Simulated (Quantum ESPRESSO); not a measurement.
## TiSe2 under changes of volume

One of the cells (21.671 Å³/atom); the others are scaled copies at fixed shape and fractional positions:

```
Se Ti
1.0
     3.53600    0.00000    0.00000
    -1.76800    3.06227    0.00000
     0.00000    0.00000    6.00400
Se Ti
2 1
Direct
  0.66667 0.33333 0.74480
  0.33333 0.66667 0.25520
  0.00000 0.00000 0.00000
```

```yaml
Program: Quantum ESPRESSO 7.5
Functional: LDA
Potentials_or_basis: PseudoDojo 0.4.1 SR LDA standard
Cutoff: 1170 eV
Density_cutoff: 4680 eV
k_mesh: 9 × 9 × 5
Occupations: fermi-dirac, width 0.05 eV
Spin: no spin polarisation
```

| volume (Å³/atom) | energy over the lowest point (meV/atom) | pressure (GPa) | largest force (eV/Å) |
| --- | --- | --- | --- |
| 20.371 | 0.00 | 0.5 | 0.359 |
| 20.804 | 1.30 | -1.5 | 0.130 |
| 21.237 | 7.62 | -3.2 | 0.083 |
| 21.671 | 18.44 | -4.8 | 0.281 |
| 22.104 | 33.30 | -6.2 | 0.464 |
| 22.538 | ? | ? | ? |
| 22.971 | 73.50 | -8.6 | 0.794 |

Problem. What does the run at 22.538 Å³/atom give?

Solution. Energy over the lowest point 51.78 meV/atom; pressure -7.5 GPa; largest force 0.635 eV/Å.

Worked out: A Birch-Murnaghan fit of order 3 (a polynomial in V^(-2/3)) to the other rows has its minimum at 20.48 Å³/atom with B0 = V·E''(V) = 95 GPa and B' = 4.2 at fixed shape and positions, which overstates the stiffness. It gives 51.80 meV/atom at 22.538 Å³/atom, against the run's 51.78, and -dE/dV = -7.5 GPa, against -7.5.

Energies are extrapolated to zero smearing.

Timing: 7 timed runs behind this (LDA single point; inputs of 3 atoms) needed 69 to 99 s of wall time each (median 74 s), on one thread of Intel Xeon Platinum 8488C (Sapphire Rapids). Launch command: `OMP_NUM_THREADS=1 pw.x -in pw.in > pw.out`. The hosts were shared with other jobs, which can slow a run.
